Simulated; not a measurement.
**Relaxation: CaH2O2**

The command:

```bash
dft run input.yaml --threads 2 --pin off --max-ram 2560MiB --backend cpu --events-out ev --progress --plain --runs-dir out
```

Input:

```yaml
crystal:
  lattice:
    - [3.606556, 0.0, 0.0]
    - [-1.803278, 3.123373, 0.0]
    - [0.0, 0.0, 4.924191]
  atoms:
    - { symbol: Ca, position: [0.0, 0.0, 0.0] }
    - { symbol: O, position: [0.33333, 0.66667, 0.233] }
    - { symbol: O, position: [0.66667, 0.33333, 0.767] }
    - { symbol: H, position: [0.33333, 0.66667, 0.418] }
    - { symbol: H, position: [0.66667, 0.33333, 0.582] }
  symmetry: { tolerance: 0.0003 }
kpoints:
  mp_grid: { grid: [6, 6, 6], shift: [0, 0, 0] }
magnetization:
  spin_polarized: false
scf:
  occupations: { method: fermi_dirac }
  lower_state_search: "off"
hamiltonian:
  pseudopotentials: { kind: paw }
  xc: pbe
basis:
  ecutwfc: 420
  fft_grid_basis: typed
relax:
  max_steps: 40
output:
  forces: true
  stress: true
  eigenvalues: true
  bader: true
  populations: true
  elf: true
  write_potential: true
  volumetric_format: npy
  dos:
    e_range: [-12, 8]
    de: 0.05
    projected: { site_lists: { Ca: [Ca], H: [H], O: [O] } }
  write_density: true
checkpoint:
  read: saved_state
```

Origin of the cell: a database entry, scaled a little.

The smearing width isn't typed, so it takes its default of 0.1 eV.

The saved state is a converged single point of the same cell.

Steps:

```
step  ΔF (meV/atom)  max force component (eV/Å)  SCF iterations  step was
   1            0.0                       3.488               5  accepted
   2          -36.7                       0.755               5  accepted
   3          -38.8                       0.095               5  accepted
   4          -38.8                       0.013               5  accepted
   5          -38.8                       0.001               5  accepted
```

The starting structure.

Space group P-3m1 (No. 164); the run's cell has a = 3.607 Å, b = 3.607 Å, c = 4.924 Å, α = 90.00°, β = 90.00°, γ = 120.00°. Shortest distances: H–O 0.91 Å, H–H 2.23 Å, Ca–O 2.38 Å, Ca–H 2.93 Å, O–O 3.10 Å.

The relaxed structure.

Space group P-3m1 (No. 164); the run's cell has a = 3.607 Å, b = 3.607 Å, c = 4.924 Å, α = 90.00°, β = 90.00°, γ = 120.00°. Shortest distances: H–O 0.97 Å, H–H 2.19 Å, Ca–O 2.38 Å, Ca–H 2.97 Å, O–O 3.10 Å.

```xyz
5
Lattice="3.6066 0.0000 0.0000 -1.8033 3.1234 0.0000 0.0000 0.0000 4.9242" Properties=species:S:1:pos:R:3 pbc="T T T"
Ca    0.0000    0.0000    0.0000
O     0.0000    2.0822    1.1461
O     1.8033    1.0411    3.7781
H     0.0000    2.0822    2.1169
H     1.8033    1.0411    2.8073
```

```yaml
Free_energy_lowered_by: 38.8 meV/atom
Final_pressure: 0.67 GPa
Relaxation_steps_listed: 5
Gap_on_the_mesh: 4.18 eV
```

Caveats: the SCF threshold is looser than advised for a stress; the database entry stands far from equilibrium and may be faulty; the relaxation held the start's symmetry, so the end may be a saddle point.

The run took 32 s on 2 threads of Intel(R) Xeon(R) Platinum 8375C CPU @ 2.90GHz (Ice Lake), with other jobs on the host, peak memory 0.4 GiB, from a saved density.
